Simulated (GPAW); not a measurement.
Runs of GPAW 26.7.0 on NaCl. The structure is cubic, space group Pm-3m (No. 221). The conventional cell has a = 3.502 Å, b = 3.502 Å, c = 3.502 Å, α = 90.00°, β = 90.00°, γ = 90.00°. Cl (site symmetry m-3m) has 8 Na at 3.03 Å as nearest neighbours. Around Na (site symmetry m-3m) lie 8 Cl at 3.03 Å. Measurements of this composition are mostly on another form, of space group No. 225.

```csv
task,level,potentials or basis,cell,k mesh,smearing,eigensolver,band path,band points,optimizer,fmax,gap on the mesh (eV),pressure (GPa)
band structure,BLYP,"PAW data sets generated in the run's folder for this functional, pw",as given,8 × 8 × 8,fermi-dirac 0.05 eV,davidson,"GXMGRX,MR",80,-,-,4.03,(a)
relaxation of cell and atoms,RPBE,"the program's PAW data sets (release 1.2.1) made for this functional, pw",relaxed,8 × 8 × 8,fermi-dirac 0.05 eV,-,-,-,LBFGS,0.02 eV/Å,4.04,0.1
single point,PBE,"GPAW PAW data sets (gpaw-data 1.2.1), pw",as given,8 × 8 × 8,gaussian 0.017 eV,-,-,-,-,-,3.98,0.1
single point,PBE,"GPAW PAW data sets (gpaw-data 1.2.1), pw",as given,8 × 8 × 8,gaussian 0.019 eV,-,-,-,-,-,3.98,0.1
```

Alike in all rows: no spin polarisation; cutoff (eV) 800.

Problem. Fill in the values left out.

Solution. (a) 1.2.

Caveats: the real-space grid changes only in steps as the cell moves (some runs).

A k mesh can miss the band edges.

Wall-clock times with 2 atoms in the input: PBE single point (2 runs), 18 s each; BLYP band structure, 49 s; RPBE cell relaxation, 51 s. They ran on one thread of Arm Neoverse V1. The times give a sense of scale, and aren't a controlled comparison. The hosts were shared with other jobs.
